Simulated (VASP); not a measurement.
# CdTe: a run that fails (band structure)

CdTe, F-43m (no. 216), 2 atoms in the cell. r2SCANh; PAW potentials Te, Cd (PBE set).

INCAR.step1:
```
SYSTEM = CdTe
  ALGO = Normal
  EDIFF = 1E-6
  EFERMI = MIDGAP
  ENCUT = 320
  GGA = PE
  GGA_COMPAT = .False.
  ISMEAR = 0
  KPAR = 2
  LASPH = .True.
  LCHARG = .False.
  LREAL = .False.
  LWAVE = .True.
  NBANDS = 21
  NELM = 120
  PREC = Accurate
  SIGMA = 0.03
```

INCAR.step2, as INCAR.step1 but for:
```
- GGA = PE
- LWAVE = .True.
- NELM = 120
+ AEXX = 0.1
+ HFRCUT = -1
+ ISTART = 1
+ LHFCALC = .True.
+ LMIXTAU = .True.
+ LWAVE = .False.
+ METAGGA = R2SCAN
+ NELM = 89
+ NKRED = 7
+ PRECFOCK = Fast
```

KPOINTS:
```
Automatic mesh
0
Gamma
  4 4 4
  0 0 0
```

KPOINTS_OPT:
```
path GXWKGLUWLK,UX
6
line-mode
reciprocal
 0.0000000000  0.0000000000  0.0000000000  G
 0.5000000000  0.0000000000  0.5000000000  X

 0.5000000000  0.0000000000  0.5000000000  X
 0.5000000000  0.2500000000  0.7500000000  W

 0.5000000000  0.2500000000  0.7500000000  W
 0.3750000000  0.3750000000  0.7500000000  K

 0.3750000000  0.3750000000  0.7500000000  K
 0.0000000000  0.0000000000  0.0000000000  G

 0.0000000000  0.0000000000  0.0000000000  G
 0.5000000000  0.5000000000  0.5000000000  L

 0.5000000000  0.5000000000  0.5000000000  L
 0.6250000000  0.2500000000  0.6250000000  U

 0.6250000000  0.2500000000  0.6250000000  U
 0.5000000000  0.2500000000  0.7500000000  W

 0.5000000000  0.2500000000  0.7500000000  W
 0.5000000000  0.5000000000  0.5000000000  L

 0.5000000000  0.5000000000  0.5000000000  L
 0.3750000000  0.3750000000  0.7500000000  K

 0.6250000000  0.2500000000  0.6250000000  U
 0.5000000000  0.0000000000  0.5000000000  X
```

POSCAR:
```
CdTe
1.0
    0.0000000000      3.2050000000      3.2050000000
    3.2050000000      0.0000000000      3.2050000000
    3.2050000000      3.2050000000      0.0000000000
Te Cd
1 1
Direct
    0.7500000000      0.7500000000      0.7500000000
    0.0000000000      0.0000000000      0.0000000000
```

Commands (each step's output is kept before the next begins):
```
cat potpaw_PBE.64/Te/POTCAR potpaw_PBE.64/Cd/POTCAR > POTCAR
cp INCAR.step1 INCAR
mpirun -np 2 vasp_std > vasp.out
cp INCAR.step2 INCAR
mpirun -np 2 vasp_std > vasp.out
```

OSZICAR:
```
N       E                     dE             d eps       ncg     rms          rms(c)
```

VASP's last message:
```
internal error in FOCK_FCC: number of k-points incorrect 1 64 7 7 7
```

## What went wrong?

Cause: exchange mesh reduced by a factor that does not divide the mesh. NKRED thins the mesh of the exact exchange, so it has to divide the number of k points along each axis.

Changes that mend it:
```
(step 2)
- NKRED = 7
```

The faulty run was also given a lower NELM, to keep it short.
